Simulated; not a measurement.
Crystal: EuZn2Sb2.

```
CELL_PARAMETERS angstrom
4.51087 0.00000 0.00000
-2.25543 3.90652 0.00000
0.00000 0.00000 7.52255
ATOMIC_POSITIONS crystal
Eu 0.00000 0.00000 0.00000
Sb 0.33333 0.66667 0.26743
Sb 0.66667 0.33333 0.73257
Zn 0.33333 0.66667 0.63850
Zn 0.66667 0.33333 0.36150
```

The cell is a database's computed one.

Base run:

* Program: an electronic-structure code
* Functional: PBE
* Potentials or basis: built-in PAW
* Cutoff: 420 eV (not typed: the program's choice for these potentials)
* k mesh: 7 × 7 × 4
* Occupations: gaussian, width 0.012 eV
* Spin: collinear spin, ferromagnetic start
* Starting moments: [7.0, 0.0, 0.0, 0.0, 0.0] μB

Its results: band gap on the k mesh none (metal or under the smearing width); pressure 0.8 GPa; net moment 6.96 μB per cell; site moments Eu +6.84; Sb -0.02; Zn -0.00 μB; largest force 0.180 eV/Å.

The run is repeated on the same cell with these changes: functional from PBE to BLYP; occupations from gaussian, width 0.012 eV to fermi-dirac, width 0.05 eV. What comes out?

Band gap on the k mesh none (metal or under the smearing width); pressure 4.1 GPa; net moment 6.95 μB per cell; site moments Eu +6.84; Sb -0.02; Zn +0.00 μB; largest force 0.278 eV/Å.

Caveats: spin-orbit coupling is left out, which moves the levels of the heavy elements; a cell with one magnetic atom can't hold antiferromagnetic order, which such compounds often take; without U or exact exchange the f levels are misplaced, which can close gaps and shift moments and volumes; the PAW data sets come from PBE, with cores solved anew for the run's functional, which leaves a small shift of forces and pressure (some runs).

Wall time of the runs with 5 atoms in the input: PBE single point, 10 s; BLYP band structure, 26 s. They ran on 2 threads of Intel Xeon 6975P-C (Granite Rapids). Launch command: `dft run input.yaml --threads 2 --pin off --max-ram 5632MiB --backend cpu --events-out ev --progress --plain --runs-dir out`. The times give a sense of scale, and aren't a controlled comparison. The hosts were shared with other jobs. The program was a development build.
